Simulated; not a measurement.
Two runs on Sb

Structure from Materials Project entry mp-7761 (possibly hypothetical), not relaxed further.

First run: DFT, r2SCAN, all-electron LAPW, scalar-relativistic.

Command: `dft run input.yaml --threads 1 --pin off --max-ram 2048MiB --backend cpu --events-out ev --progress --plain --runs-dir out` The run took 24 s on 1 thread of Arm Neoverse V1, on a shared host, peak memory 0.38 GiB.

```yaml
crystal:
  lattice:
    - [-1.8713408863, 1.8713408863, 1.8713408863]
    - [1.8713408863, -1.8713408863, 1.8713408863]
    - [1.8713408863, 1.8713408863, -1.8713408863]
  atoms:
    - { symbol: Sb, position: [0.0, 0.0, 0.0] }
kpoints:
  mp_grid: { grid: [12, 12, 12] }
  band_path:
    path:
      - [0.0, 0.0, 0.0]
      - [0.5, -0.5, 0.5]
      - [0.0, 0.0, 0.5]
      - [0.0, 0.0, 0.0]
      - [0.25, 0.25, 0.25]
      - [0.5, -0.5, 0.5]
      - [0.25, 0.25, 0.25]
      - [0.0, 0.0, 0.5]
    npoints: 14
scf:
  occupations: { method: fermi_dirac, width: 0.08 }
hamiltonian:
  xc: r2scan
  pseudopotentials: { kind: all_electron, lapw: { basis_error: 0.00025 } }
output:
  forces: true
  stress: true
  eigenvalues: true
  populations: true
  dos: { projected: true, de: 0.2, e_range: [-14, 8] }
```

Result: converged; pressure 1.93 GPa; 10 SCF iterations.

No spin–orbit coupling, which matters for the heavy atoms here.

The input is then changed:

```diff
@@ -7,5 +7,5 @@
     - { symbol: Sb, position: [0.0, 0.0, 0.0] }
 kpoints:
-  mp_grid: { grid: [12, 12, 12] }
+  mp_grid: { grid: [15, 15, 15] }
   band_path:
     path:
@@ -29,4 +29,3 @@
   eigenvalues: true
   populations: true
-  dos: { projected: true, de: 0.2, e_range: [-14, 8] }
```

Task: What does the second run give?

Result: It converged; energy at zero smearing +10.2 meV/atom from the first run; pressure 1.71 GPa; 10 SCF iterations.

The results part of its log:

```
SCF 2 converged in 2 iterations: F = -176392.082868 eV  dr2 = 1.69e-8
the run goes on from the SCF that solved its state again
NSCF: frozen V_eff on 99 k-points
SCF converged after 10 iterations
Free energy (F): -176392.082868 eV
Harris-Foulkes:  -176392.082866 eV  (|F-HF|=1.82e-6)
Internal energy: -176392.070159 eV  (E = F + TS)
E sigma→0 (E₀):  -176392.076513 eV
Entropy (-TS):   -0.012709 eV (-12.709 meV/atom)
Fermi energy:    15.014528 eV
--- Per-component energies (eV) ---
  E_band       = -881.243766
  E_kinetic    = 185883.003850
  E_xc         = -4668.868536
  E_electrostatic = -357606.205474  (all electrons and nuclei)
  E_smearing   = -0.012709  (= −TS)
  E_closure    = 0.000000  (closes the sum)
  Σ components = -176392.082868   (vs F -176392.082868, Δ=0.00e0)
  Basis errors (estimates in eV, not in F): energy 2.3e-4 per atom: plane waves 2.2e-4 (1.5e-4 summed), levels above the bands 6.7e-67, relativity 1.3e-7, radial functions 1.1e-5, core shells 1.6e-10; eigenvalues (radial functions only) 6.2e-5; not estimated: angular momenta, meshes, grids; target (lapw.basis_error) 2.5e-4; muffin-tin radii Sb 1.621 Å
--- Forces (eV/Å), atoms counted from 1 ---
  atom   1  Sb     0.00000000     0.00000000     0.00000000
  max |Σ_I F_I| component: 2.96e-31 eV/Å
--- Stress (GPa, compression-positive) ---
        1.705305       0.000000      -0.000000
        0.000000       1.705305       0.000000
       -0.000000       0.000000       1.705305
  P = ⅓ Tr σ = 1.7053 GPa (17.053 kbar)
--- Band table (eV; the first three rows and the last of 120) ---
  k-point 0: bands = ["-133.3007", "-85.1737", "-85.1737", "-85.1737", "-15.1417", "-15.1417", "-15.1417", "-15.0568", "-15.0568", "1.3386", "21.0153", "21.0153", "21.0153", "26.8299", "26.8299", "26.8299"]
  k-point 1: bands = ["-133.3007", "-85.1738", "-85.1737", "-85.1737", "-15.1428", "-15.1396", "-15.1357", "-15.0581", "-15.0571", "1.4396", "20.2275", "20.6583", "20.9319", "25.9396", "25.9645", "27.2516"]
  k-point 2: bands = ["-133.3007", "-85.1740", "-85.1738", "-85.1736", "-15.1459", "-15.1339", "-15.1185", "-15.0616", "-15.0579", "1.7421", "18.4263", "19.8531", "20.6911", "24.8476", "24.9865", "26.9699"]
  k-point 119: bands = ["-133.3005", "-85.1756", "-85.1756", "-85.1756", "-15.1440", "-15.1430", "-15.0142", "-15.0142", "-15.0138", "9.3319", "12.7671", "12.8004", "12.8004", "18.3828", "18.6720", "32.9376"]
--- Löwdin populations: 1 site ---
  site symbol       q [e]
     0     Sb     50.9440
  spilling = 0.001097 (of n_electrons = 51.000000)
```
